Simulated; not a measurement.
# CaSe (Fm-3m): thermal expansion from first principles

Wanted: α(T), C_P(T) and B(T) of CaSe in the quasi-harmonic approximation.

What experiment has found for this phase:
- heat capacity C_P per formula unit 48.1 J/mol/K near room temperature (given in “High-Throughput Prediction of Finite-Temperature Properties using the Quasi-Harmonic Approximation”, 2016, arXiv:1603.06924)

Main program and level: unnamed code; DFT LDA, scalar-relativistic, plane waves, PAW.

The database entry behind the starting cell differs from later determinations by our own check (0.1 to 0.3 % short, probably kX units), so it need not match the best structure at ambient conditions.

**1. The structure**

The structure is cubic, space group Fm-3m (No. 225). Conventional cell: a = 5.912 Å, b = 5.912 Å, c = 5.912 Å, α = 90.00°, β = 90.00°, γ = 90.00°. Ca has 6 Se at 2.96 Å nearest. Nearest to Se lie 6 Ca at 2.96 Å. Farther neighbours and most contacts between anions are not listed.

**2. A first coarse run**

Before spending time, one coarse run tells the gap and the pressure of the starting cell.

Contents of input.yaml:

```yaml
crystal:
  lattice:
    - [0.0, 2.956, 2.956]
    - [2.956, 0.0, 2.956]
    - [2.956, 2.956, 0.0]
  atoms:
    - { symbol: Ca, position: [0.0, 0.0, 0.0] }
    - { symbol: Se, position: [0.5, 0.5, 0.5] }
kpoints:
  mp_grid: { grid: [6, 6, 6] }
hamiltonian:
  xc: lda
scf:
  occupations: { method: gaussian, width: 0.1 }
  lower_state_search: "off"
output:
  forces: true
  stress: true
  eigenvalues: true
```

Started as:

```console
dft run input.yaml --threads 4 --pin off --max-ram 16384MiB --backend cpu --events-out ev --progress --plain --runs-dir out
```

Numbers of over 12 decimals in the logs are rounded to 6 here.

Log:

```text
Engine: dft, aarch64-unknown-linux-gnu
Pseudopotentials: kind: paw
Pseudopotential: Ca, paw, valence charge 10, recommended cutoff 420 eV (normal), Ca.paw
Pseudopotential: Se, paw, valence charge 16, recommended cutoff 420 eV (normal), Se.paw
Functional definition: SPW92
  exchange = slater_x
  correlation = pw_c
Crystal: 2 atoms, lattice volume = 51.659 Å³
Basis set: ecut = 420 eV, 965 PW (Γ)
Bands: 17, of which v1, the nominal top of the filled ones, is band 13 counted from 1 (12 counted from 0)
Symmetry: 48 space group operations
Space group: Fm-3m (ITA 225), of the structure as read, at distance tolerance 3.7e-5 Å
k-points: 16 of 216
Non-local potential: Ca, projectors of the file, l = 0: 3, l = 1: 2, l = 2: 2
Non-local potential: Se, projectors of the file, l = 0: 2, l = 1: 2, l = 2: 3, l = 3: 1
PAW form: soft (Blöchl's): semilocal exchange-correlation on the pseudo side does not see the compensation charge
PAW frozen core: Ca, regenerated for the run's functional, and the local potential with it (the file was generated under x = pbe(κ = 0.804, μ = 0.219515), c = pbe(β = 0.066725))
PAW frozen core: Se, regenerated for the run's functional, and the local potential with it (the file was generated under x = pbe(κ = 0.804, μ = 0.219515), c = pbe(β = 0.066725))
PAW one-centre angular grid: Ca, 110 points (default); XC on 64 Gauss nodes
PAW one-centre angular grid: Se, 590 points (default); XC on 64 Gauss nodes
Initial density: superposition of atomic densities (neutral atoms: chi_scale 0, normalization atom), corrected by the library's trained network
Initial wavefunctions: pseudopotential atomic-orbital guess
Functional: x = slater, c = lda
SCF iter   1: F=—  HF=-7160.060365 eV  |F-HF|=—  |Δ(HF+E_count)|=         —  Δρ=4.73e-3  dr2=6.12e-3  ethr=1.77e-3  ⟨swp⟩=6.4  Hψ=1504  notcnv=0
preconditioner: auto → none  [insulator: Δε(μ)=1.859 eV  Ē_g=8.808 eV  σ=0.100 eV  W_gap=1.00  n_scr=14 (ndim 8)  ℏωp=14.6 eV  f_vac=0.000  D(μ)=0.00/eV (n_scr^D=0)  ε∞_Penn≈3.8]
SCF iter   2: F=—  HF=-7160.059052 eV  |F-HF|=—  |Δ(HF+E_count)|=   1.31e-3  Δρ=2.25e-3  dr2=1.21e-3  ethr=2.35e-5  ⟨swp⟩=2.2  Hψ=525  notcnv=0
SCF iter   3: F=—  HF=-7160.058947 eV  |F-HF|=—  |Δ(HF+E_count)|=   1.05e-4  Δρ=4.55e-4  dr2=9.40e-5  ethr=4.66e-6  ⟨swp⟩=1.9  Hψ=312  notcnv=0
SCF iter   4: F=—  HF=-7160.058917 eV  |F-HF|=—  |Δ(HF+E_count)|=   3.05e-5  Δρ=1.10e-4  dr2=9.56e-6  ethr=3.61e-7  ⟨swp⟩=2.0  Hψ=384  notcnv=0
iter 5 did not close the SCF: its close was put off for the readings that it lacked (scf_convergence_deferred on its scf_iter line)
SCF iter   5: F=-7160.058913 eV  HF=-7160.058913 eV  |F-HF|=7.81e-8  |Δ(HF+E_count)|=   3.60e-6  Δρ=1.51e-5  dr2=8.15e-8  ethr=3.68e-8  ⟨swp⟩=2.0  Hψ=480  notcnv=0
SCF iter   6: F=-7160.058913 eV  HF=-7160.058913 eV  |F-HF|=1.74e-9  |Δ(HF+E_count)|=   3.13e-8  Δρ=4.93e-6  dr2=5.67e-9  ethr=3.13e-10  ⟨swp⟩=2.0  Hψ=1024  notcnv=0
SCF 1 converged in 6 iterations: F = -7160.058913 eV  dr2 = 5.67e-9
  greatest PAW one-centre occupation: 1.000 electrons in one spin orbital (limit 2), on the Se atom at site 1 (counted from 0), in its partial waves of l = 2
SCF converged after 6 iterations
Free energy (F): -7160.058913 eV
Harris-Foulkes:  -7160.058913 eV  (|F-HF|=1.74e-9)
Internal energy: -7160.058913 eV  (E = F + TS)
E sigma→0 (E₀):  -7160.058913 eV
Fermi energy:    7.765894 eV
--- Per-component energies (eV) ---
  E_band       = -518.343011
  E_kinetic    = 398.241552
  E_local      = -3212.848235  (includes V_loc(G=0)·N_el)
  E_nonlocal   = -523.252837
  E_hartree    = 1470.634146
  E_xc         = -240.284017
  E_vxc        = -270.432133  (∫ρ·V_xc dr)
  E_paw        = -2642.615095  (= ΣΔE_a)
  E_vpaw       = 148.678294  (= ΣTr[D̂ρ^β])
  E_aug_tail   = -0.000603  (compensation charges beyond the density's cutoff)
  E_ewald      = -2412.434353
  E_core_change = 2.500528  (= ΣΔE_core)
  E_smearing   = -0.000000  (= −TS)
  E_closure    = -0.000000  (closes the sum)
  Σ components = -7160.058913   (vs F -7160.058913, Δ=0.00e0)
--- Forces (eV/Å), atoms counted from 1 ---
  atom   1  Ca    -0.00000000     0.00000000     0.00000000
  atom   2  Se     0.00000000    -0.00000000     0.00000000
  max |Σ_I F_I| component: 1.61e-29 eV/Å
--- Stress (GPa, compression-positive) ---
       -3.111906       0.000000       0.000000
        0.000000      -3.111906      -0.000000
        0.000000       0.000000      -3.111906
  P = ⅓ Tr σ = -3.1119 GPa (-31.119 kbar)
--- Band table (eV; the first three rows and the last of 16) ---
  k-point 0: bands = [... 9 lower, -5.0445, 6.8285, 6.8285, 6.8285, 9.9224, 10.3836, 10.3836, 10.3836]
  k-point 1: bands = [... 9 lower, -4.8834, 5.6024, 6.4279, 6.4279, 10.2861, 10.7422, 10.7422, 11.4574]
  k-point 2: bands = [... 9 lower, -4.5351, 4.0906, 5.8405, 5.8405, 10.6135, 11.5642, 11.5642, 12.7708]
  k-point 15: bands = [... 9 lower, -4.4013, 4.5196, 5.2261, 5.2880, 10.0089, 11.8676, 12.0332, 12.5109]
```

The job ended after 0.94 s (4 threads of Arm Neoverse V1, shared host; peak memory 0.29 GiB).

Numbers from this step:

| Quantity | Value |
| --- | --- |
| pressure | -3.112 GPa |
| gap on the k-mesh | 1.875 eV |
| volume per atom | 25.83 Å³/atom |

The start is under -3.1 GPa at this level and looks like an insulator or semiconductor on this mesh.

**3. Relaxation**

Phonons are second derivatives about a minimum, so cell and atoms are relaxed first, inside the symmetry of the start.

input.yaml, the sections that differ from step 2:

```yaml
kpoints:
  mp_grid: { grid: [8, 8, 8] }
scf:
  occupations: { method: gaussian, width: 0.02 }
  lower_state_search: "off"
relax:
  adjacent_minimum: "off"
  f_tol: 0.005
  max_steps: 80
  cell: { stress_tol: 0.05 }
# crystal, hamiltonian, output: as in step 2
```

Log:

```text
[...]
Crystal: 2 atoms, lattice volume = 51.659 Å³
Basis set: ecut = 420 eV, 965 PW (Γ)
Bands: 17, of which v1, the nominal top of the filled ones, is band 13 counted from 1 (12 counted from 0)
Symmetry: 48 space group operations
[...]
k-points: 29 of 512
[...]
SCF iter   1: F=—  HF=-7160.061413 eV  |F-HF|=—  |Δ(HF+E_count)|=         —  Δρ=4.73e-3  dr2=6.13e-3  ethr=1.77e-3  ⟨swp⟩=7.2  Hψ=2934  notcnv=0
[...]
SCF iter   6: F=-7160.059937 eV  HF=-7160.059937 eV  |F-HF|=2.61e-9  |Δ(HF+E_count)|=   2.14e-8  Δρ=5.30e-6  dr2=6.88e-9  ethr=2.83e-10  ⟨swp⟩=2.0  Hψ=1791  notcnv=0
SCF 1 converged in 6 iterations: F = -7160.059937 eV  dr2 = 6.88e-9
[...]
relax step   1: F+E_penalty+E_count = -7160.05993675 eV  Δ(F+E_penalty+E_count) = +0.000e0 eV  max|allowed force component| = 1.035e-30 eV/Å  Δτ_max = 0.0000 Å  P = -3.122 GPa  Ω = 51.659 Å³  (6 SCF iters, dr2 threshold 1.00e-7 eV, accepted)
Crystal: 2 atoms, lattice volume = 47.372 Å³
Basis set: ecut = 420 eV, 941 PW (Γ)
[...]
iter 1 solved again at ethr=7.56e-5 eV; its pass at ethr=3.10e-3 eV (dr2=1.96e-2 eV) is discarded
[...]
SCF iter   6: F=-7160.086881 eV  HF=-7160.086881 eV  |F-HF|=4.37e-10  |Δ(HF+E_count)|=   4.55e-8  Δρ=1.54e-6  dr2=1.03e-9  ethr=4.21e-10  ⟨swp⟩=1.3  Hψ=1517  notcnv=0
SCF 2 converged in 6 iterations: F = -7160.086881 eV  dr2 = 1.03e-9
relax step   2: F+E_penalty+E_count = -7160.08688076 eV  Δ(F+E_penalty+E_count) = -2.694e-2 eV  max|allowed force component| = 6.081e-31 eV/Å  Δτ_max = 0.0000 Å  P = +1.487 GPa  Ω = 47.372 Å³  energy of the carried Pulay correction = +4.102e-4 eV  (6 SCF iters, dr2 threshold 2.00e-7 eV, accepted)
Crystal: 2 atoms, lattice volume = 48.675 Å³
[...]
SCF iter   5: F=-7160.092071 eV  HF=-7160.092071 eV  |F-HF|=4.13e-9  |Δ(HF+E_count)|=   5.11e-7  Δρ=8.63e-6  dr2=1.38e-8  ethr=7.69e-10  ⟨swp⟩=5.1  Hψ=2291  notcnv=0
SCF 3 converged in 5 iterations: F = -7160.092071 eV  dr2 = 1.38e-8
relax step   3: F+E_penalty+E_count = -7160.09207059 eV  Δ(F+E_penalty+E_count) = -5.190e-3 eV  max|allowed force component| = 7.478e-31 eV/Å  Δτ_max = 0.0000 Å  P = -0.142 GPa  Ω = 48.675 Å³  energy of the carried Pulay correction = +2.818e-4 eV  (5 SCF iters, dr2 threshold 2.00e-7 eV, accepted)
[...]
relax step   4: F+E_penalty+E_count = -7160.09213522 eV  Δ(F+E_penalty+E_count) = -6.463e-5 eV  max|allowed force component| = 1.262e-29 eV/Å  Δτ_max = 0.0000 Å  P = -0.005 GPa  Ω = 48.559 Å³  energy of the carried Pulay correction = +2.931e-4 eV  (4 SCF iters, dr2 threshold 5.01e-8 eV, accepted)
[...]
SCF iter   1: F=—  HF=-7160.091856 eV  |F-HF|=—  |Δ(HF+E_count)|=         —  Δρ=4.14e-5  dr2=1.21e-7  ethr=3.85e-7  ⟨swp⟩=2.3  Hψ=3959  notcnv=0
eigensolver tolerance schedule: the retry pair's looser diagonalisation over-reported the residual by 829.78 of it (diagonalisation noise at 0.11 of the residual, at the tolerance the schedule requests for it); recorded, not acted on — ethr = c·dr2/N_el stays at c = 1.0e-1
[...]
SCF iter   2: F=—  HF=-7160.091854 eV  |F-HF|=—  |Δ(HF+E_count)|=   1.74e-6  Δρ=2.19e-5  dr2=4.88e-8  ethr=4.64e-10  ⟨swp⟩=2.0  Hψ=871  notcnv=0
[...]
SCF iter   5: F=-7160.091855 eV  HF=-7160.091855 eV  |F-HF|=2.73e-12  |Δ(HF+E_count)|=  4.73e-11  Δρ=1.96e-7  dr2=5.52e-12  ethr=1.00e-12  ⟨swp⟩=4.0  Hψ=2346  notcnv=0
SCF 5 converged in 5 iterations: F = -7160.091855 eV  dr2 = 5.52e-12
relax step   5: F+E_penalty+E_count = -7160.09185451 eV  Δ(F+E_penalty+E_count) = +2.807e-4 eV  max|allowed force component| = 1.315e-30 eV/Å  Δτ_max = 0.0000 Å  P = -0.007 GPa  Ω = 48.559 Å³  stress off target by 6.78e-3 GPa  SCF on the basis re-selected at this cell (its energy is not comparable with the rows above)  (5 SCF iters)
basis re-selected at this cell: Δ(F+E_penalty+E_count) = +2.807e-4 eV, ΔP = -0.001 GPa vs the last step (what re-selecting the basis moved, of the pressure what is left beyond the Pulay correction that the steps carried, after the strain that the cell walked since its last selection, with what the two solves' SCF thresholds leave and, on support functions, any second-order correction that the steps lacked; it is no m [...]
SCF converged after 5 iterations
Free energy (F): -7160.091855 eV
[...]
Internal energy: -7160.091855 eV  (E = F + TS)
E sigma→0 (E₀):  -7160.091855 eV
Fermi energy:    8.424694 eV
[...]
--- Stress (GPa, compression-positive) ---
       -0.006783      -0.000000      -0.000000
       -0.000000      -0.006783      -0.000000
       -0.000000      -0.000000      -0.006783
  P = ⅓ Tr σ = -0.0068 GPa (-0.068 kbar)
--- Band table (eV; the first three rows and the last of 29) ---
  k-point 0: bands = [... 9 lower, -4.5289, 7.5670, 7.5670, 7.5670, 11.0083, 11.0904, 11.0904, 11.0904]
  k-point 1: bands = [... 9 lower, -4.4191, 6.7222, 7.2846, 7.2846, 11.0628, 11.3229, 11.3229, 11.9909]
  k-point 2: bands = [... 9 lower, -4.1400, 5.3779, 6.7584, 6.7584, 11.1725, 11.8860, 11.8860, 13.3284]
  k-point 28: bands = [... 9 lower, -3.7646, 5.4153, 5.4153, 5.7160, 11.8761, 11.8761, 12.8477, 13.4152]
--- Relaxed structure (4 steps of the walk, 4 accepted, 1 SCFs on fresh bases) ---
  F+E_penalty+E_count = -7160.09185451 eV   max|allowed force component| = 1.315e-30 eV/Å   (the final SCF, on the basis selected at the relaxed cell)
  cell:  # Å, volume = 48.5588 Å³
    - [0, 2.895649, 2.895649]
    - [2.895649, 0, 2.895649]
    - [2.895649, 2.895649, 0]
  atoms:
    - { symbol: Ca, position: [0, 0, 0] }
    - { symbol: Se, position: [0.500000, 0.500000, 0.500000] }
```

The job ended after 2.5 s (4 threads; peak memory 0.34 GiB).

Step by step:

```
step  energy less that of the first step (eV)  largest force component (eV/Å)  pressure (GPa)  volume (Å³)
   1                                   0.0000                          0.0000           -3.12        51.66
   2                                  -0.0269                          0.0000            1.49        47.37
   3                                  -0.0321                          0.0000           -0.14        48.67
   4                                  -0.0322                          0.0000           -0.01        48.56
  5*                                  -0.0319                          0.0000           -0.01        48.56
```

Relaxation steps marked * repeat the geometry before them on a plane-wave basis chosen anew for their cell, so energy and pressure can jump there.

Forces are held to the 48 operations that the run works with; a distortion that breaks them can't arise in this run.

```
conventional cell, symmetrised  before  after  change
                         a (Å)   5.912  5.791  -2.0 %
                         b (Å)   5.912  5.791  -2.0 %
                         c (Å)   5.912  5.791  -2.0 %
              volume (Å³/atom)   25.83  24.28  -6.0 %
```

Final coordinates:

```xyz
2
Lattice="0.0000 2.8956 2.8956 2.8956 0.0000 2.8956 2.8956 2.8956 0.0000" Properties=species:S:1:pos:R:3 pbc="T T T"
Ca    0.0000    0.0000    0.0000
Se    2.8956    2.8956    2.8956
```

Numbers from this step:

```
pressure          : -0.006783 GPa
gap on the k-mesh : 1.715 eV
volume per atom   : 24.28 Å³/atom
```

The relaxation ends with a pressure of -0.01 GPa.

**4. Tight relaxation**

The relaxation is repeated with tighter thresholds on force and stress, since phonons are sensitive to what is left; a change of mesh or smearing in the input moves the cell too.

input.yaml, the sections that differ from step 3:

```yaml
crystal:
  lattice:
    - [0.0, 2.8956489215, 2.8956489215]
    - [2.8956489215, 0.0, 2.8956489215]
    - [2.8956489215, 2.8956489215, 0.0]
  atoms:
    - { symbol: Ca, position: [0.0, 0.0, 0.0] }
    - { symbol: Se, position: [0.5, 0.5, 0.5] }
scf:
  occupations: { method: fixed }
  lower_state_search: "off"
relax:
  adjacent_minimum: "off"
  f_tol: 0.001
  max_steps: 60
  cell: { stress_tol: 0.01 }
# kpoints, hamiltonian, output: as in step 3
```

Log:

```text
[...]
Crystal: 2 atoms, lattice volume = 48.559 Å³
Basis set: ecut = 420 eV, 941 PW (Γ)
Bands: 17, of which v1, the nominal top of the filled ones, is band 13 counted from 1 (12 counted from 0)
Symmetry: 48 space group operations
[...]
k-points: 29 of 512
[...]
k-point 28: bands = [... 9 lower, -3.7646, 5.4153, 5.4153, 5.7160, 11.8761, 11.8761, 12.8477, 13.4152]
--- Relaxed structure (1 steps of the walk, 1 accepted, 1 SCFs on fresh bases) ---
[...]
cell:  # Å, volume = 48.5588 Å³
    - [0.0, 2.8956489215, 2.8956489215]
    - [2.8956489215, 0.0, 2.8956489215]
    - [2.8956489215, 2.8956489215, 0.0]
  atoms:
    - { symbol: Ca, position: [0.0, 0.0, 0.0] }
    - { symbol: Se, position: [0.500000, 0.500000, 0.500000] }
[key lines of the parts left out:]
SCF converged after 6 iterations
Free energy (F): -7160.091855 eV
Fermi energy:    7.567050 eV
P = ⅓ Tr σ = -0.0068 GPa (-0.068 kbar)
```

The job ended after 1.1 s (4 threads; peak memory 0.32 GiB).

Little changed from the start: no atom moved by 0.005 Å and no cell edge by 0.1 %.

Numbers from this step:

```
pressure : -0.006785 GPa
```

The residual pressure is -0.0068 GPa, small enough for phonons.

**5. Relaxing at another setting**

The functional, the potentials or the cutoff change, so the crystal is relaxed again at the new setting.

input.yaml: that of step 4 with these lines changed.

```diff
@@ -19,2 +19,4 @@
   eigenvalues: true
+basis:
+  ecutwfc: 550.0
 relax:
```

A higher cutoff as a rule lowers the total energy; the question is whether the property still moves.

Log:

```text
[...]
Crystal: 2 atoms, lattice volume = 48.559 Å³
Basis set: ecut = 550 eV, 1411 PW (Γ)
Bands: 17, of which v1, the nominal top of the filled ones, is band 13 counted from 1 (12 counted from 0)
Symmetry: 48 space group operations
[...]
k-points: 29 of 512
[...]
k-point 28: bands = [... 9 lower, -3.7646, 5.4152, 5.4152, 5.7159, 11.8759, 11.8759, 12.8475, 13.4150]
--- Relaxed structure (1 steps of the walk, 1 accepted, 1 SCFs on fresh bases) ---
[...]
cell:  # Å, volume = 48.5588 Å³
    - [0.0, 2.8956489215, 2.8956489215]
    - [2.8956489215, 0.0, 2.8956489215]
    - [2.8956489215, 2.8956489215, 0.0]
  atoms:
    - { symbol: Ca, position: [0.0, 0.0, 0.0] }
    - { symbol: Se, position: [0.500000, 0.500000, 0.500000] }
[key lines of the parts left out:]
SCF converged after 5 iterations
Free energy (F): -7160.092915 eV
Fermi energy:    7.566949 eV
P = ⅓ Tr σ = -0.0074 GPa (-0.074 kbar)
```

Run time: 1.5 s. Hardware: 4 threads; peak memory 0.35 GiB.

Little changed from the start: no atom moved by 0.005 Å and no cell edge by 0.1 %.

This step gave:

```yaml
pressure: -0.007423 GPa
```

The residual pressure is -0.0074 GPa, small enough for phonons.

[end of part 1 of 4]

[Logs are printed without paths, hosts, clocks, repeated set-up lines and the standing remarks that a program may print on its own settings, such as how far it seeks lower states.]

[Hosts, paths, dates, database ids (printed as entryN), source tags and the programs' standing remarks are cut or masked in the printed files.]

[A step with changed settings may run another functional than the one named; its input shows which.]
